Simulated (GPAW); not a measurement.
# Si (P6/mmm) in GPAW: settings compared, part 2 of 2

GPAW 26.7.0. Earlier steps stand in the parts before.

### Step 4. Band structure, revPBE

The input, run.py:

```python
from ase import Atoms
from ase.dft.bandgap import bandgap
from ase.io import write
from ase.units import GPa
from gpaw import GPAW, PW

atoms = Atoms(['Si'],
              cell=[[2.6205428149, 0.0, 0.0],
                    [-1.3102714075, 2.2694566494, 0.0],
                    [0.0, 0.0, 2.46635439]],
              scaled_positions=[[0.0, 0.0, 0.0]],
              pbc=True)

calc = GPAW(mode=PW(600),
            xc='revPBE',
            kpts={'size': (12, 12, 11), 'gamma': True},
            occupations={'name': 'fermi-dirac', 'width': 0.05},
            nbands=8,
            convergence={'density': 1e-05, 'energy': 1e-05},
            maxiter=150,
            txt='gpaw.txt')
atoms.calc = calc
energy = atoms.get_potential_energy()
forces = atoms.get_forces()
stress = atoms.get_stress()
calc.write('gs.gpw')
write('result.traj', atoms)
print(f'Energy: {energy:.6f} eV')
print('Forces (eV/A):')
print(forces.round(4))
print('Stress (GPa):', (stress / GPa).round(3))
print('Fermi level:', round(calc.get_fermi_level(), 4), 'eV')
print(f'Gap: {bandgap(calc)[0]:.4f} eV, direct: {bandgap(calc, direct=True)[0]:.4f} eV')

path = atoms.cell.bandpath('GMKGALHA,LM,KH', npoints=60, eps=1e-4)
bs_calc = calc.fixed_density(kpts=path, symmetry='off', nbands=14,
                             convergence={'bands': 'CBM+6.0', 'eigenstates': 1e-6}, txt='bands.txt')
bs = bs_calc.band_structure()
bs.write('bs.json')
print(f'Gap on the path: {bandgap(bs_calc)[0]:.4f} eV')
```

Potentials or basis: the program's PAW data sets (release 1.2.1) made for this functional, pw.

Command:

```bash
> OMP_NUM_THREADS=1 python run.py
```

gpaw.txt:

```text
__  _  _
 | _ |_)|_||  |
 |__||  | ||/\| - 26.7.0

Input parameters:
  mode=PW(ecut=600.0),
  convergence={'density': 1e-05, 'energy': 1e-05},
  kpts=MonkhorstPack(size=(12, 12, 11), gamma=True),
  maxiter=150,
  nbands=8,
  occupations=Occupations(name='fermi-dirac', width=0.05),
  xc=XC(name='revPBE')

Diagonalizing LCAO Hamiltonian
Converting LCAO to pw mode

       Si

Atoms  # Å, Bohr magnetons
|   | symbol |        x |        y |        z |    initial magnetic moments |
|---|--------|----------|----------|----------|-----------------------------|
| 0 |     Si | 0.000000 | 0.000000 | 0.000000 | ( 0.0000,  0.0000,  0.0000) |

Unit cell  # Å
| periodic |         x |        y |        z |  lengths |     angles |
|----------|-----------|----------|----------|----------|------------|
|      yes |  2.620543 | 0.000000 | 0.000000 | 2.620543 |  90.000000 |
|      yes | -1.310271 | 2.269457 | 0.000000 | 2.620543 |  90.000000 |
|      yes |  0.000000 | 0.000000 | 2.466354 | 2.466354 | 120.000000 |

Number of symmetries: 24
Symmetry operations  # r_c * U_cc + t_c -> r_c
|    | kind |            matrix            |
|----|------|------------------------------|
|  0 |  σ   |  1, 1, 0,  0,-1, 0,  0, 0, 1 |
|  1 |  C2  |  1, 1, 0,  0,-1, 0,  0, 0,-1 |
|  2 |  C6  |  1, 1, 0, -1, 0, 0,  0, 0, 1 |
|  3 |  S6  |  1, 1, 0, -1, 0, 0,  0, 0,-1 |
|  4 |  E   |  1, 0, 0,  0, 1, 0,  0, 0, 1 |
|  5 |  σ   |  1, 0, 0,  0, 1, 0,  0, 0,-1 |
|  6 |  σ   |  1, 0, 0, -1,-1, 0,  0, 0, 1 |
|  7 |  C2  |  1, 0, 0, -1,-1, 0,  0, 0,-1 |
|  8 |  σ   |  0, 1, 0,  1, 0, 0,  0, 0, 1 |
|  9 |  C2  |  0, 1, 0,  1, 0, 0,  0, 0,-1 |
| 10 |  C3  |  0, 1, 0, -1,-1, 0,  0, 0, 1 |
[... 107 lines left out ...]

poisson solver:
  ecut: 4800.0  # eV

xc functional:
  name: revPBE with 2 nearest neighbor stencil

convergence criteria:
- Maximum integral of absolute [dens]ity change: 1e-05 electrons / valence electron
- Maximum [total energy] change in last 3 cyles: 1e-05 eV / valence electron
- Maximum integral of absolute [eigenst]ate change: 4e-08 eV^2 / valence electron
maximum number of iterations: 150

SCF iterations
|iter     | |      energy | eigst |  dens |
|---------|-|-------------|-------|-------|
|iter:   1| |   -4.785277 | -0.11 |       |
|iter:   2| |   -4.788370 | -3.16 | -1.14 |
|iter:   3| |   -4.806184 | -3.26 | -1.16 |
|iter:   4| |   -4.808298 | -4.04 | -1.64 |
|iter:   5| |   -4.808289 | -6.38 | -2.77 |
|iter:   6| |   -4.808289c| -8.73c| -3.72 |
|iter:   7| |   -4.808289c| -8.62c| -4.16 |
|iter:   8| |   -4.808289c| -9.39c| -5.26c|

Converged in 8 steps
Energy contributions relative to reference atoms: (reference = -7888.829303)

Energy contributions:
  Kinetic:           5.820265
  Coulomb:          -4.121191
  Zero:             -0.019405
  External:          0.000000
  Xc:               -6.486402
  Entropy:          -0.003111
  Spinorbit:         0.000000
  ----------------------------
  Free energy:      -4.809845
  Extrapolated:     -4.808289

dipole moment: (-2.851541, -4.939013, -5.367521)  # |e|*Ang

Fermi level: 9.037
Eigenvalues  # (at kpt = [-0.000, -0.000, 0.000])
| band index |      eig [eV] | occ [0-2] |
|------------|---------------|-----------|
|          0 |        -5.090 |     2.000 |
|          1 |        16.562 |     0.000 |
|          2 |        17.116 |     0.000 |
|          3 |        19.515 |     0.000 |
|          4 |        19.515 |     0.000 |
|          5 |        21.359 |     0.000 |
|          6 |        21.359 |     0.000 |
|          7 |        26.850 |     0.000 |

No gap
No difference between direct/indirect transitions

Forces  # eV/Ang
|       x |        y |       z |
|---------|----------|---------|
| 0.00000 | -0.00000 | 0.00000 |  # Si   0

Stress tensor  # eV/Ang^3
|         x |         y |         z |
|-----------|-----------|-----------|
| -0.020171 | -0.000000 |  0.000000 |
| -0.000000 | -0.020171 |  0.000000 |
|  0.000000 |  0.000000 | -0.047987 |

# Writing to gs.gpw (mode='')
```

stdout:

```text
Energy: -4.808289 eV
Forces (eV/A):
[[ 0. -0.  0.]]
Stress (GPa): [-3.232 -3.232 -7.688  0.     0.    -0.   ]
Fermi level: 9.0372 eV
Gap: 0.0000 eV, direct: 0.0000 eV
Gap on the path: 0.0000 eV
```

Hardware: 1 thread of Arm Neoverse V2, shared host.

What came out:

- Free energy: -4.8098 eV
- Pressure: 4.7 GPa
- Band gap along the path: none (metal or under the smearing width)

Stress tensor (GPa, compression positive):
```
3.23 0.00 0.00
0.00 3.23 0.00
0.00 0.00 7.69
```

Levels at the corners of the path, in eV from the Fermi level:
```
point  band 1  band 2  band 3  band 4  band 5
    Γ  -14.13    7.52    8.08   10.48   10.48
    M   -7.59   -6.81    5.23    6.53   13.00
    K   -5.66   -4.58   -4.58   14.02   15.63
    Γ  -14.13    7.52    8.08   10.48   10.48
    A   -9.21   -7.22   14.13   14.13   15.11
    L   -2.93   -2.09   -1.82    1.47    8.93
    H   -1.00   -0.77   -0.77    1.16    3.82
    A   -9.21   -7.22   14.13   14.13   15.11
    L   -2.93   -2.09   -1.82    1.47    8.93
    M   -7.59   -6.81    5.23    6.53   13.00
    K   -5.66   -4.58   -4.58   14.02   15.63
    H   -1.00   -0.77   -0.77    1.16    3.82
```

### Step 5. The runs side by side

| level | potentials or basis | band points | pressure (GPa) |
| --- | --- | --- | --- |
| PBEsol | PAW data sets generated in the run's folder for this functional, pw | 80 | 1.0 |
| RPBE | the program's PAW data sets (release 1.2.1) made for this functional, pw | 80 | 5.1 |
| revPBE | the program's PAW data sets (release 1.2.1) made for this functional, pw | 60 | 4.7 |

Alike in all rows: task band structure; no spin polarisation; cell as given; k mesh 12 × 12 × 11; cutoff (eV) 600; smearing fermi-dirac 0.05 eV.

Absolute energies hang on the potentials; compare differences alone.
